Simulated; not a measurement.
input.yaml

```yaml
crystal:
  lattice:
    - [0.0, 4.2775695199, 4.2775695199]
    - [4.2775695199, 0.0, 4.2775695199]
    - [4.2775695199, 4.2775695199, 0.0]
  atoms:
    - { symbol: Na, position: [0.5, 0.5, 0.5] }
    - { symbol: Ga, position: [0.0, 0.0, 0.0] }
    - { symbol: H, position: [0.3790507216, 0.31047947, 0.0564145798] }
    - { symbol: H, position: [0.3292085979, 0.2113994437, 0.3865639226] }
    - { symbol: H, position: [0.0646621141, 0.4009501694, 0.2733692816] }
    - { symbol: H, position: [0.2270785664, 0.0771709169, 0.283652216] }
    - { symbol: H, position: [0.9513578173, 0.6330167749, 0.7051638008] }
    - { symbol: H, position: [0.6399671343, 0.6556411666, 0.76301959] }
    - { symbol: H, position: [0.7264880243, 0.9359275479, 0.5998997626] }
    - { symbol: H, position: [0.6821870241, 0.7754145105, 0.9319168466] }
    - { symbol: "N", position: [0.25, 0.25, 0.25] }
    - { symbol: "N", position: [0.75, 0.75, 0.75] }
    - { symbol: F, position: [0.7755663447, 0.2244336553, 0.7755663447] }
    - { symbol: F, position: [0.2244336553, 0.7755663447, 0.7755663447] }
    - { symbol: F, position: [0.7755663447, 0.7755663447, 0.2244336553] }
    - { symbol: F, position: [0.2244336553, 0.2244336553, 0.7755663447] }
    - { symbol: F, position: [0.7755663447, 0.2244336553, 0.2244336553] }
    - { symbol: F, position: [0.2244336553, 0.7755663447, 0.2244336553] }
basis:
  ecutwfc: 420
kpoints:
  mp_grid: { grid: [4, 4, 4] }
hamiltonian:
  xc: pbe
  dispersion: d3bj
scf:
  occupations: { method: gaussian, width: 0.02 }
output:
  forces: true
  stress: true
  eigenvalues: true
relax:
  adjacent_minimum: "off"
  f_tol: 0.04
  max_steps: 70
  cell: { stress_tol: 0.2 }
```

Run as
```bash
dft run input.yaml --threads 4 --pin off --max-ram 9216MiB --backend cpu --events-out ev --progress --plain --runs-dir out
```

Level of theory: DFT PBE+D3(BJ), scalar-relativistic, plane waves, PAW.

Part of what the program printed, abridged (iterations and final results):

```
SCF iter   1: F=—  HF=-11026.346419 eV  |F-HF|=—  |Δ(HF+E_count)|=         —  Δρ=2.10e-3  dr2=1.15e-2  ethr=1.77e-3  ⟨swp⟩=6.0  Hψ=9248  notcnv=0  defer=29
SCF iter   2: F=—  HF=-11026.342483 eV  |F-HF|=—  |Δ(HF+E_count)|=   3.94e-3  Δρ=1.06e-3  dr2=3.12e-3  ethr=1.41e-5  ⟨swp⟩=2.8  Hψ=3718  notcnv=0  defer=412
SCF iter   3: F=—  HF=-11026.340466 eV  |F-HF|=—  |Δ(HF+E_count)|=   2.02e-3  Δρ=5.53e-4  dr2=2.88e-4  ethr=3.81e-6  ⟨swp⟩=2.0  Hψ=2812  notcnv=0  defer=412
SCF iter   4: F=—  HF=-11026.340408 eV  |F-HF|=—  |Δ(HF+E_count)|=   5.87e-5  Δρ=1.53e-4  dr2=3.02e-5  ethr=3.52e-7  ⟨swp⟩=2.0  Hψ=2965  notcnv=0  defer=412
SCF iter   5: F=—  HF=-11026.340498 eV  |F-HF|=—  |Δ(HF+E_count)|=   9.08e-5  Δρ=7.30e-5  dr2=6.74e-6  ethr=3.69e-8  ⟨swp⟩=2.0  Hψ=2842  notcnv=0  defer=412
SCF iter   6: F=—  HF=-11026.340497 eV  |F-HF|=—  |Δ(HF+E_count)|=   1.29e-6  Δρ=2.10e-5  dr2=6.17e-7  ethr=8.22e-9  ⟨swp⟩=2.0  Hψ=2768  notcnv=0  defer=412
SCF iter   7: F=—  HF=-11026.340497 eV  |F-HF|=—  |Δ(HF+E_count)|=   2.65e-7  Δρ=1.20e-5  dr2=1.50e-7  ethr=1.22e-10  ⟨swp⟩=10.9  Hψ=10913  notcnv=0
SCF iter   8: F=-11026.340497 eV  HF=-11026.340497 eV  |F-HF|=4.89e-9  |Δ(HF+E_count)|=   4.94e-8  Δρ=3.36e-6  dr2=1.65e-8  ethr=1.22e-10  ⟨swp⟩=4.0  Hψ=6271  notcnv=0
SCF 1 converged in 8 iterations: F = -11026.340497 eV  dr2 = 1.65e-8
relax step   1: F+E_penalty+E_count = -11026.34049721 eV  Δ(F+E_penalty+E_count) = +0.000e0 eV  max|allowed force component| = 4.447e-1 eV/Å  Δτ_max = 0.0000 Å  P = -1.037 GPa  Ω = 156.539 Å³  (8 SCF iters, dr2 threshold 1.00e-7 eV, accepted)
Crystal: 18 atoms, lattice volume = 152.069 Å³
Basis set: ecut = 420 eV, 2947 PW (Γ), exchange–correlation on 90×90×90 points (8 copies of the dense FFT grid, shifted against one another)
Initial density: handed on by an earlier stage of this run
Initial wavefunctions: those handed on with the density
SCF iter   1: F=—  HF=-11026.554928 eV  |F-HF|=—  |Δ(HF+E_count)|=         —  Δρ=2.36e-2  dr2=2.65e-1  ethr=3.19e-4  ⟨swp⟩=3.1  Hψ=9518  notcnv=0
SCF iter   2: F=—  HF=-11026.551232 eV  |F-HF|=—  |Δ(HF+E_count)|=   3.70e-3  Δρ=1.25e-2  dr2=7.26e-2  ethr=3.19e-4  ⟨swp⟩=2.1  Hψ=2774  notcnv=0
SCF iter   3: F=—  HF=-11026.559364 eV  |F-HF|=—  |Δ(HF+E_count)|=   8.13e-3  Δρ=3.51e-3  dr2=1.09e-2  ethr=8.86e-5  ⟨swp⟩=2.8  Hψ=3909  notcnv=0
SCF iter   4: F=—  HF=-11026.556112 eV  |F-HF|=—  |Δ(HF+E_count)|=   3.25e-3  Δρ=5.65e-4  dr2=3.40e-4  ethr=1.33e-5  ⟨swp⟩=2.0  Hψ=4146  notcnv=0
SCF iter   5: F=—  HF=-11026.556294 eV  |F-HF|=—  |Δ(HF+E_count)|=   1.82e-4  Δρ=2.01e-4  dr2=4.58e-5  ethr=4.15e-7  ⟨swp⟩=2.0  Hψ=3271  notcnv=0
SCF iter   6: F=—  HF=-11026.556294 eV  |F-HF|=—  |Δ(HF+E_count)|=   8.23e-8  Δρ=6.73e-5  dr2=5.36e-6  ethr=5.59e-8  ⟨swp⟩=2.0  Hψ=2924  notcnv=0
SCF iter   7: F=-11026.556297 eV  HF=-11026.556298 eV  |F-HF|=7.64e-7  |Δ(HF+E_count)|=   3.28e-6  Δρ=3.91e-5  dr2=1.77e-6  ethr=2.20e-9  ⟨swp⟩=8.4  Hψ=10212  notcnv=0
SCF 2 converged in 7 iterations: F = -11026.556297 eV  dr2 = 1.77e-6
relax step   2: F+E_penalty+E_count = -11026.55629690 eV  Δ(F+E_penalty+E_count) = -2.158e-1 eV  max|allowed force component| = 4.653e-1 eV/Å  Δτ_max = 0.1942 Å  P = -1.266 GPa  Ω = 152.069 Å³  energy of the carried Pulay correction = +2.120e-2 eV  (7 SCF iters, dr2 threshold 1.80e-6 eV, accepted)
Crystal: 18 atoms, lattice volume = 149.830 Å³
Basis set: ecut = 420 eV, 2899 PW (Γ), exchange–correlation on 90×90×90 points (8 copies of the dense FFT grid, shifted against one another)
SCF iter   1: F=—  HF=-11026.703634 eV  |F-HF|=—  |Δ(HF+E_count)|=         —  Δρ=2.20e-2  dr2=2.32e-1  ethr=2.79e-4  ⟨swp⟩=3.1  Hψ=9506  notcnv=0
SCF iter   2: F=—  HF=-11026.696202 eV  |F-HF|=—  |Δ(HF+E_count)|=   7.43e-3  Δρ=1.16e-2  dr2=5.90e-2  ethr=2.79e-4  ⟨swp⟩=2.1  Hψ=2778  notcnv=0
SCF iter   3: F=—  HF=-11026.702915 eV  |F-HF|=—  |Δ(HF+E_count)|=   6.71e-3  Δρ=3.11e-3  dr2=8.98e-3  ethr=7.20e-5  ⟨swp⟩=2.0  Hψ=3648  notcnv=0  defer=413
SCF iter   4: F=—  HF=-11026.700929 eV  |F-HF|=—  |Δ(HF+E_count)|=   1.99e-3  Δρ=5.65e-4  dr2=2.98e-4  ethr=1.10e-5  ⟨swp⟩=2.0  Hψ=3244  notcnv=0  defer=413
SCF iter   5: F=—  HF=-11026.701005 eV  |F-HF|=—  |Δ(HF+E_count)|=   7.65e-5  Δρ=2.52e-4  dr2=6.17e-5  ethr=3.64e-7  ⟨swp⟩=2.0  Hψ=3010  notcnv=0  defer=413
SCF iter   6: F=—  HF=-11026.701016 eV  |F-HF|=—  |Δ(HF+E_count)|=   1.06e-5  Δρ=6.11e-5  dr2=4.11e-6  ethr=7.52e-8  ⟨swp⟩=2.0  Hψ=2790  notcnv=0  defer=413
SCF iter   7: F=—  HF=-11026.701020 eV  |F-HF|=—  |Δ(HF+E_count)|=   4.26e-6  Δρ=4.62e-5  dr2=1.91e-6  ethr=2.20e-9  ⟨swp⟩=10.4  Hψ=11348  notcnv=0
SCF iter   8: F=-11026.701020 eV  HF=-11026.701020 eV  |F-HF|=2.65e-8  |Δ(HF+E_count)|=   3.17e-7  Δρ=1.04e-5  dr2=1.14e-7  ethr=2.20e-9  ⟨swp⟩=5.0  Hψ=7919  notcnv=0
SCF 3 converged in 8 iterations: F = -11026.701020 eV  dr2 = 1.14e-7
relax step   3: F+E_penalty+E_count = -11026.70101968 eV  Δ(F+E_penalty+E_count) = -1.447e-1 eV  max|allowed force component| = 3.666e-1 eV/Å  Δτ_max = 0.1965 Å  P = +0.038 GPa  Ω = 149.830 Å³  energy of the carried Pulay correction = +3.205e-2 eV  (8 SCF iters, dr2 threshold 1.80e-6 eV, accepted)
Crystal: 18 atoms, lattice volume = 152.326 Å³
Basis set: ecut = 420 eV, 2967 PW (Γ), exchange–correlation on 90×90×90 points (8 copies of the dense FFT grid, shifted against one another)
SCF iter   1: F=—  HF=-11026.750061 eV  |F-HF|=—  |Δ(HF+E_count)|=         —  Δρ=1.46e-2  dr2=9.08e-2  ethr=1.09e-4  ⟨swp⟩=3.1  Hψ=9601  notcnv=0
SCF iter   2: F=—  HF=-11026.751965 eV  |F-HF|=—  |Δ(HF+E_count)|=   1.90e-3  Δρ=7.55e-3  dr2=2.38e-2  ethr=1.09e-4  ⟨swp⟩=2.1  Hψ=2776  notcnv=0
SCF iter   3: F=—  HF=-11026.756359 eV  |F-HF|=—  |Δ(HF+E_count)|=   4.39e-3  Δρ=1.27e-3  dr2=1.57e-3  ethr=2.91e-5  ⟨swp⟩=2.4  Hψ=3657  notcnv=0
SCF iter   4: F=—  HF=-11026.756092 eV  |F-HF|=—  |Δ(HF+E_count)|=   2.68e-4  Δρ=3.32e-4  dr2=1.32e-4  ethr=1.91e-6  ⟨swp⟩=2.0  Hψ=3851  notcnv=0
SCF iter   5: F=—  HF=-11026.756122 eV  |F-HF|=—  |Δ(HF+E_count)|=   3.07e-5  Δρ=1.75e-4  dr2=3.60e-5  ethr=1.61e-7  ⟨swp⟩=2.0  Hψ=3175  notcnv=0
SCF iter   6: F=—  HF=-11026.756118 eV  |F-HF|=—  |Δ(HF+E_count)|=   4.22e-6  Δρ=4.34e-5  dr2=2.75e-6  ethr=4.39e-8  ⟨swp⟩=2.0  Hψ=3202  notcnv=0
SCF iter   7: F=-11026.756119 eV  HF=-11026.756119 eV  |F-HF|=7.15e-7  |Δ(HF+E_count)|=   1.38e-6  Δρ=3.03e-5  dr2=8.41e-7  ethr=2.20e-9  ⟨swp⟩=6.3  Hψ=8974  notcnv=0
SCF 4 converged in 7 iterations: F = -11026.756119 eV  dr2 = 8.41e-7
relax step   4: F+E_penalty+E_count = -11026.75611872 eV  Δ(F+E_penalty+E_count) = -5.510e-2 eV  max|allowed force component| = 1.107e-1 eV/Å  Δτ_max = 0.1491 Å  P = +0.207 GPa  Ω = 152.326 Å³  energy of the carried Pulay correction = +1.996e-2 eV  (7 SCF iters, dr2 threshold 1.80e-6 eV, accepted)
Crystal: 18 atoms, lattice volume = 153.429 Å³
Basis set: ecut = 420 eV, 2993 PW (Γ), exchange–correlation on 90×90×90 points (8 copies of the dense FFT grid, shifted against one another)
SCF iter   1: F=—  HF=-11026.755082 eV  |F-HF|=—  |Δ(HF+E_count)|=         —  Δρ=3.62e-3  dr2=7.02e-3  ethr=8.58e-6  ⟨swp⟩=3.1  Hψ=9888  notcnv=0
SCF iter   2: F=—  HF=-11026.754534 eV  |F-HF|=—  |Δ(HF+E_count)|=   5.48e-4  Δρ=1.86e-3  dr2=1.81e-3  ethr=8.56e-6  ⟨swp⟩=2.0  Hψ=3814  notcnv=0
SCF iter   3: F=—  HF=-11026.754649 eV  |F-HF|=—  |Δ(HF+E_count)|=   1.15e-4  Δρ=3.16e-4  dr2=9.69e-5  ethr=2.20e-6  ⟨swp⟩=2.0  Hψ=3815  notcnv=0
SCF iter   4: F=—  HF=-11026.754703 eV  |F-HF|=—  |Δ(HF+E_count)|=   5.39e-5  Δρ=9.77e-5  dr2=1.06e-5  ethr=1.18e-7  ⟨swp⟩=2.0  Hψ=3162  notcnv=0
SCF iter   5: F=—  HF=-11026.754707 eV  |F-HF|=—  |Δ(HF+E_count)|=   4.39e-6  Δρ=3.12e-5  dr2=1.06e-6  ethr=1.29e-8  ⟨swp⟩=2.0  Hψ=3260  notcnv=0
SCF iter   6: F=-11026.754707 eV  HF=-11026.754707 eV  |F-HF|=4.70e-8  |Δ(HF+E_count)|=   2.79e-7  Δρ=1.07e-5  dr2=1.75e-7  ethr=9.34e-10  ⟨swp⟩=5.9  Hψ=8621  notcnv=0
SCF 5 converged in 6 iterations: F = -11026.754707 eV  dr2 = 1.75e-7
relax step   5: F+E_penalty+E_count = -11026.75470745 eV  Δ(F+E_penalty+E_count) = +1.411e-3 eV  max|allowed force component| = 3.883e-2 eV/Å  Δτ_max = 0.0310 Å  P = -0.113 GPa  Ω = 153.429 Å³  energy of the carried Pulay correction = +1.468e-2 eV  (6 SCF iters, dr2 threshold 7.66e-7 eV, accepted)
Basis set: ecut = 420 eV, 2993 PW (Γ), exchange–correlation on 90×90×80 points (8 copies of the dense FFT grid, shifted against one another)
Initial wavefunctions: pseudopotential atomic-orbital guess (no wavefunctions were taken with the density)
SCF iter   1: F=—  HF=-11026.743128 eV  |F-HF|=—  |Δ(HF+E_count)|=         —  Δρ=2.16e-4  dr2=9.10e-6  ethr=5.20e-8  ⟨swp⟩=3.3  Hψ=14678  notcnv=0
SCF iter   2: F=—  HF=-11026.743245 eV  |F-HF|=—  |Δ(HF+E_count)|=   1.18e-4  Δρ=1.01e-4  dr2=2.42e-6  ethr=1.11e-8  ⟨swp⟩=2.0  Hψ=3564  notcnv=0
SCF iter   3: F=—  HF=-11026.743431 eV  |F-HF|=—  |Δ(HF+E_count)|=   1.86e-4  Δρ=3.92e-5  dr2=2.97e-7  ethr=2.95e-9  ⟨swp⟩=2.8  Hψ=3312  notcnv=0
SCF iter   4: F=—  HF=-11026.743438 eV  |F-HF|=—  |Δ(HF+E_count)|=   7.03e-6  Δρ=2.73e-6  dr2=7.53e-9  ethr=3.63e-10  ⟨swp⟩=2.0  Hψ=3564  notcnv=0
SCF iter   5: F=-11026.743438 eV  HF=-11026.743438 eV  |F-HF|=2.21e-9  |Δ(HF+E_count)|=   1.31e-9  Δρ=1.01e-6  dr2=1.63e-9  ethr=3.51e-12  ⟨swp⟩=4.1  Hψ=6334  notcnv=0
SCF 6 converged in 5 iterations: F = -11026.743438 eV  dr2 = 1.63e-9
Crystal: 18 atoms, lattice volume = 153.002 Å³
Basis set: ecut = 420 eV, 2987 PW (Γ), exchange–correlation on 90×90×80 points (8 copies of the dense FFT grid, shifted against one another)
SCF iter   1: F=—  HF=-11026.746384 eV  |F-HF|=—  |Δ(HF+E_count)|=         —  Δρ=1.40e-3  dr2=1.06e-3  ethr=1.25e-6  ⟨swp⟩=2.1  Hψ=9036  notcnv=0
SCF iter   2: F=—  HF=-11026.746315 eV  |F-HF|=—  |Δ(HF+E_count)|=   6.87e-5  Δρ=7.22e-4  dr2=2.62e-4  ethr=1.25e-6  ⟨swp⟩=2.0  Hψ=2268  notcnv=0
SCF iter   3: F=—  HF=-11026.746418 eV  |F-HF|=—  |Δ(HF+E_count)|=   1.03e-4  Δρ=1.85e-4  dr2=3.28e-5  ethr=3.20e-7  ⟨swp⟩=2.9  Hψ=3820  notcnv=0
SCF iter   4: F=—  HF=-11026.746405 eV  |F-HF|=—  |Δ(HF+E_count)|=   1.33e-5  Δρ=3.55e-5  dr2=1.70e-6  ethr=4.00e-8  ⟨swp⟩=2.0  Hψ=3173  notcnv=0
SCF iter   5: F=—  HF=-11026.746406 eV  |F-HF|=—  |Δ(HF+E_count)|=   7.74e-7  Δρ=1.90e-5  dr2=3.63e-7  ethr=3.98e-10  ⟨swp⟩=6.0  Hψ=8825  notcnv=0
SCF iter   6: F=-11026.746406 eV  HF=-11026.746406 eV  |F-HF|=7.05e-9  |Δ(HF+E_count)|=   8.23e-8  Δρ=5.34e-6  dr2=3.96e-8  ethr=3.98e-10  ⟨swp⟩=5.0  Hψ=7369  notcnv=0
SCF 7 converged in 6 iterations: F = -11026.746406 eV  dr2 = 3.96e-8
relax step   7: F+E_penalty+E_count = -11026.74640590 eV  Δ(F+E_penalty+E_count) = -2.968e-3 eV  max|allowed force component| = 6.309e-3 eV/Å  Δτ_max = 0.0110 Å  P = -0.021 GPa  Ω = 153.002 Å³  energy of the carried Pulay correction = +1.955e-3 eV  (6 SCF iters, dr2 threshold 3.26e-7 eV, accepted)
SCF iter   1: F=—  HF=-11026.744152 eV  |F-HF|=—  |Δ(HF+E_count)|=         —  Δρ=7.68e-5  dr2=4.90e-7  ethr=6.01e-8  ⟨swp⟩=3.3  Hψ=14724  notcnv=0
SCF iter   2: F=—  HF=-11026.744375 eV  |F-HF|=—  |Δ(HF+E_count)|=   2.23e-4  Δρ=3.85e-5  dr2=1.41e-7  ethr=5.98e-10  ⟨swp⟩=2.0  Hψ=3600  notcnv=0
SCF iter   3: F=—  HF=-11026.744421 eV  |F-HF|=—  |Δ(HF+E_count)|=   4.61e-5  Δρ=9.56e-6  dr2=2.35e-8  ethr=1.72e-10  ⟨swp⟩=2.0  Hψ=3348  notcnv=0
SCF iter   4: F=-11026.744423 eV  HF=-11026.744423 eV  |F-HF|=3.21e-9  |Δ(HF+E_count)|=   2.02e-6  Δρ=8.55e-7  dr2=9.51e-10  ethr=3.51e-12  ⟨swp⟩=3.0  Hψ=7589  notcnv=0
SCF 8 converged in 4 iterations: F = -11026.744423 eV  dr2 = 9.51e-10
SCF converged after 4 iterations
Free energy (F): -11026.744423 eV
Harris-Foulkes:  -11026.744423 eV  (|F-HF|=3.21e-9)
Internal energy: -11026.744423 eV  (E = F + TS)
E sigma→0 (E₀):  -11026.744423 eV
Fermi energy:    3.143924 eV
--- Per-component energies (eV) ---
  E_band       = -709.660792
  E_kinetic    = 1852.462689
  E_local      = -8355.717769  (includes V_loc(G=0)·N_el)
  E_nonlocal   = 1097.161733
  E_hartree    = 3288.187977
  E_xc         = -775.893022
  E_vxc        = -963.722788  (∫ρ·V_xc dr)
  E_paw        = -3729.551808  (= ΣΔE_a)
  E_vpaw       = -916.223391  (= ΣTr[D̂ρ^β])
  E_aug_tail   = 0.003240  (compensation charges beyond the density's cutoff)
  E_ewald      = -4402.018379
  E_disp       = -1.379083  (pairwise vdW)
  E_smearing   =  0.000000  (= −TS)
--- Forces (eV/Å), atoms counted from 1 ---
  atom   1  Na     0.00215937     0.00225002    -0.00012138
  atom   2  Ga     0.00160486     0.00171918    -0.00004498
  atom   3  H      0.00262422    -0.00138363    -0.00128007
  atom   4  H     -0.00086474    -0.00127611     0.00109806
  atom   5  H      0.00051420    -0.00120308     0.00204654
  atom   6  H      0.00118042     0.00191459     0.00040365
  atom   7  H     -0.00127149     0.00045272    -0.00235475
  atom   8  H     -0.00145185     0.00240617     0.00172909
  atom   9  H      0.00182798     0.00126232    -0.00005439
  atom  10  H     -0.00142593    -0.00091468    -0.00118704
  atom  11  N     -0.00560066     0.00282075     0.00067792
  atom  12  N      0.00301907    -0.00561524    -0.00101958
  atom  13  F      0.00056545    -0.00621979    -0.00132543
  atom  14  F     -0.00607158     0.00057608     0.00127918
  atom  15  F     -0.00091533    -0.00068169    -0.00024110
  atom  16  F     -0.00064375    -0.00083485     0.00031958
  atom  17  F      0.00488615    -0.00016823    -0.00027605
  atom  18  F     -0.00012337     0.00490655     0.00034612
--- Stress (GPa, compression-positive) ---
       -0.047374      -0.027511      -0.000018
       -0.027511      -0.050403      -0.005341
       -0.000019      -0.005340      -0.000094
  P = ⅓ Tr σ = -0.0326 GPa (-0.326 kbar)
--- Band table (eV; the first three rows and the last of 36) ---
  k-point 0: bands = ["-47.0126", "-20.1182", "-19.6894", "-19.6267", "-19.6243", "-19.4732", "-19.3871", "-18.8568", "-18.7939", "-18.7898", "-15.4184", "-15.3976", "-10.8397", "-10.8364", "-10.8238", "-10.7912", "-10.7601", "-5.3738", "-5.3672", "-5.2459", "-5.0625", "-5.0377", "-4.9497", "-4.4852", "-2.2340", "-2.1969", "-2.1768", "-0.8401", "-0.8398", "-0.8171", "-0.6293", "-0.5373", "-0.4751", "-0.3922", "-0.3634", "-0.1963", "-0.1915", "-0.1728", "-0.0368", "0.0146", "0.1393", "6.1314", "10.0251", "10.0792", "10.5035", "10.5447", "10.6004", "11.3254", "12.2306", "12.6345", "13.4438", "13.5047", "13.7322", "13.8771", "13.9480", "14.1227", "14.8468", "15.0186", "15.1098"]
  k-point 1: bands = ["-47.0126", "-20.1084", "-19.6750", "-19.6115", "-19.6020", "-19.4899", "-19.4211", "-18.8629", "-18.8093", "-18.7822", "-15.4280", "-15.4110", "-10.8381", "-10.8357", "-10.8228", "-10.7917", "-10.7616", "-5.3095", "-5.2784", "-5.1374", "-5.0132", "-5.0066", "-4.9027", "-4.3690", "-2.3896", "-2.1785", "-2.1457", "-1.0875", "-0.8844", "-0.8500", "-0.6216", "-0.5702", "-0.5381", "-0.4655", "-0.4337", "-0.4069", "-0.2328", "-0.2119", "-0.0659", "-0.0117", "0.0906", "6.7443", "9.6351", "10.5320", "10.7658", "10.8005", "11.0808", "11.5053", "11.9610", "12.6001", "13.1552", "13.3548", "13.6126", "13.8647", "14.1854", "14.5174", "14.9263", "14.9907", "15.4381"]
  k-point 2: bands = ["-47.0126", "-20.0985", "-19.6545", "-19.6044", "-19.5641", "-19.5048", "-19.4684", "-18.8786", "-18.8170", "-18.7749", "-15.4339", "-15.4281", "-10.8367", "-10.8350", "-10.8218", "-10.7922", "-10.7631", "-5.2248", "-5.2147", "-5.0294", "-5.0119", "-4.8930", "-4.8555", "-4.2395", "-2.5892", "-2.1555", "-2.0854", "-1.2959", "-0.9395", "-0.8750", "-0.8511", "-0.6429", "-0.5972", "-0.5519", "-0.4852", "-0.4151", "-0.2743", "-0.2395", "-0.1036", "-0.0354", "0.0589", "7.6346", "8.9827", "10.6543", "11.1540", "11.2200", "11.7457", "11.9244", "12.1814", "12.3832", "12.4783", "13.0476", "13.3974", "14.1208", "14.2650", "14.7507", "14.8895", "15.0047", "15.2649"]
  k-point 35: bands = ["-47.0126", "-20.0986", "-19.6545", "-19.6043", "-19.5641", "-19.5048", "-19.4684", "-18.8785", "-18.8172", "-18.7749", "-15.4338", "-15.4281", "-10.8367", "-10.8350", "-10.8218", "-10.7922", "-10.7631", "-5.2249", "-5.2147", "-5.0294", "-5.0119", "-4.8933", "-4.8558", "-4.2397", "-2.5893", "-2.1555", "-2.0854", "-1.2959", "-0.9394", "-0.8750", "-0.8512", "-0.6427", "-0.5968", "-0.5518", "-0.4851", "-0.4150", "-0.2741", "-0.2392", "-0.1034", "-0.0350", "0.0590", "7.6342", "8.9819", "10.6550", "11.1546", "11.2201", "11.7453", "11.9245", "12.1798", "12.3820", "12.4793", "13.0481", "13.3995", "14.1187", "14.2638", "14.7502", "14.8892", "15.0043", "15.2636"]
--- Relaxed structure (6 steps of the walk, 6 accepted, 2 SCFs on fresh bases) ---
  F+E_penalty+E_count = -11026.74442317 eV   max|allowed force component| = 6.220e-3 eV/Å   (the final SCF, on the basis selected at the relaxed cell)
  cell:  # Å, volume = 153.0018 Å³
    - [-0.00973816, 4.21497353, 4.30454091]
    - [4.21648399, -0.01160714, 4.30640990]
    - [4.20424635, 4.20460487, 0.00063048]
  atoms:
    - { symbol: Na, position: [0.50000361, 0.50002992, 0.50107516] }
    - { symbol: Ga, position: [3.86389425e-7, 8.77396110e-6, 0.00215684] }
    - { symbol: H, position: [0.43156003, 0.26242107, 0.09097190] }
    - { symbol: H, position: [0.26591592, 0.21181372, 0.43005781] }
    - { symbol: H, position: [0.09067690, 0.42890821, 0.21006750] }
    - { symbol: H, position: [0.21809366, 0.08852624, 0.26220281] }
    - { symbol: H, position: [0.90940658, 0.57114656, 0.72960903] }
    - { symbol: H, position: [0.56848435, 0.73741178, 0.78521654] }
    - { symbol: H, position: [0.78174065, 0.91151727, 0.56884662] }
    - { symbol: H, position: [0.73413498, 0.78820623, 0.90781013] }
    - { symbol: N, position: [0.25139011, 0.24820431, 0.24824968] }
    - { symbol: N, position: [0.74861210, 0.75178325, 0.74791306] }
    - { symbol: F, position: [0.74541895, 0.21682066, 0.80379303] }
    - { symbol: F, position: [0.25464590, 0.78317090, 0.76602261] }
    - { symbol: F, position: [0.81118109, 0.73950358, 0.20884890] }
    - { symbol: F, position: [0.18881919, 0.26051454, 0.75948947] }
    - { symbol: F, position: [0.76382834, 0.19842125, 0.25768919] }
    - { symbol: F, position: [0.23608717, 0.80159164, 0.21997965] }
```

The relaxation met its thresholds.

It took 42 s on 4 threads of Intel(R) Xeon(R) Platinum 8488C (Sapphire Rapids) (shared host), peak memory 0.75 GiB.